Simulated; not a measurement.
Density of states of SrO₂ (I4/mmm, a = 3.538 Å, b = 3.538 Å, c = 6.672 Å, α = 90.00°, β = 90.00°, γ = 90.00°), in states per eV and primitive cell, averaged over bins of 0.3 eV. All numbers below come from an electronic-structure code, DFT r2SCAN, scalar-relativistic, plane waves, PAW.

Settings: cutoff 500 eV, Γ-centred mesh 10×10×10 on the computed 3-atom cell, Gaussian smearing of 0.02 eV; no spin polarisation.

The cell is relaxed at this level. The states (both spins) are summed by tetrahedra on a 15×15×15 mesh at the self-consistent density. Energies are bin centres; the table starts no lower than −8 eV and ends at 6 eV, or lower where the solved bands end.

The gap is 3.48 eV at this level, with the zero inside it.

| E − E_F (eV) | total | O 2p | Sr 5s | O 2s | Sr 4p |
| --- | --- | --- | --- | --- | --- |
| -7.90 | 0.68 | 0.58 | 0.06 | 0.03 | 0.00 |
| -7.60 | 1.20 | 1.03 | 0.08 | 0.07 | 0.01 |
| -7.30 | 2.35 | 2.04 | 0.07 | 0.19 | 0.03 |
| -7.00 | 2.26 | 1.98 | 0.02 | 0.20 | 0.04 |
| -6.70 | 1.49 | 1.35 | 0.06 | 0.03 | 0.01 |
| -6.40 | 3.80 | 3.54 | 0.08 | 0.03 | 0.05 |
| -6.10 | 3.68 | 3.46 | 0.03 | 0.01 | 0.11 |
| -5.80 | 3.27 | 3.10 | 0.01 | 0.00 | 0.12 |
| -5.50 | 1.07 | 1.02 | 0.00 | 0.00 | 0.04 |
| -5.20 | 0.00 | 0.00 | 0.00 | 0.00 | 0.00 |
| -4.90 | 0.00 | 0.00 | 0.00 | 0.00 | 0.00 |
| -4.60 | 0.00 | 0.00 | 0.00 | 0.00 | 0.00 |
| -4.30 | 0.00 | 0.00 | 0.00 | 0.00 | 0.00 |
| -4.00 | 0.22 | 0.20 | 0.00 | 0.00 | 0.00 |
| -3.70 | 0.47 | 0.43 | 0.00 | 0.00 | 0.00 |
| -3.40 | 0.75 | 0.69 | 0.00 | 0.00 | 0.00 |
| -3.10 | 1.21 | 1.13 | 0.00 | 0.00 | 0.00 |
| -2.80 | 1.88 | 1.77 | 0.00 | 0.00 | 0.01 |
| -2.50 | 2.55 | 2.44 | 0.00 | 0.00 | 0.01 |
| -2.20 | 4.26 | 4.15 | 0.00 | 0.00 | 0.01 |
| -1.90 | 1.98 | 1.94 | 0.00 | 0.00 | 0.00 |
| -1.60 | 0.01 | 0.01 | 0.00 | 0.00 | 0.00 |
| -1.30 | 0.00 | 0.00 | 0.00 | 0.00 | 0.00 |
| -1.00 | 0.00 | 0.00 | 0.00 | 0.00 | 0.00 |
| -0.70 | 0.00 | 0.00 | 0.00 | 0.00 | 0.00 |
| -0.40 | 0.00 | 0.00 | 0.00 | 0.00 | 0.00 |
| -0.10 | 0.00 | 0.00 | 0.00 | 0.00 | 0.00 |
| 0.20 | 0.00 | 0.00 | 0.00 | 0.00 | 0.00 |
| 0.50 | 0.00 | 0.00 | 0.00 | 0.00 | 0.00 |
| 0.80 | 0.00 | 0.00 | 0.00 | 0.00 | 0.00 |
| 1.10 | 0.00 | 0.00 | 0.00 | 0.00 | 0.00 |
| 1.40 | 0.00 | 0.00 | 0.00 | 0.00 | 0.00 |
| 1.70 | 0.01 | 0.00 | 0.00 | 0.00 | 0.00 |
| 2.00 | 0.33 | 0.16 | 0.02 | 0.03 | 0.00 |
| 2.30 | 2.02 | 1.30 | 0.13 | 0.19 | 0.00 |
| 2.60 | 1.55 | 1.01 | 0.07 | 0.13 | 0.00 |
| 2.90 | 1.39 | 0.88 | 0.04 | 0.10 | 0.01 |
| 3.20 | 1.30 | 0.84 | 0.02 | 0.09 | 0.01 |
| 3.50 | 1.10 | 0.69 | 0.01 | 0.07 | 0.00 |
| 3.80 | 0.52 | 0.19 | 0.01 | 0.02 | 0.00 |
| 4.10 | 0.35 | 0.02 | 0.02 | 0.00 | 0.00 |
| 4.40 | 0.44 | 0.02 | 0.05 | 0.01 | 0.00 |
| 4.70 | 0.59 | 0.02 | 0.10 | 0.02 | 0.00 |
| 5.00 | 1.15 | 0.06 | 0.21 | 0.03 | 0.00 |
| 5.30 | 1.47 | 0.08 | 0.26 | 0.04 | 0.00 |
| 5.60 | 3.03 | 0.17 | 0.54 | 0.06 | 0.01 |

The columns after the total are the main Löwdin projections on the occupied valence shells of the potentials; 1 other is left out. The rest of the total lies in those, in shells that are empty in the free atom, which aren't projected, and between the atoms.

Of two timed runs behind this, the shorter needed 7.4 s of wall time and the longer 40 s, on one thread (processor not recorded). Of these: r2SCAN single point, 40 s. Launch command of the longer: `dft run input.yaml --threads 1 --pin off --max-ram 2560MiB --backend cpu --events-out ev --progress --plain --runs-dir out`. The program was a development build.
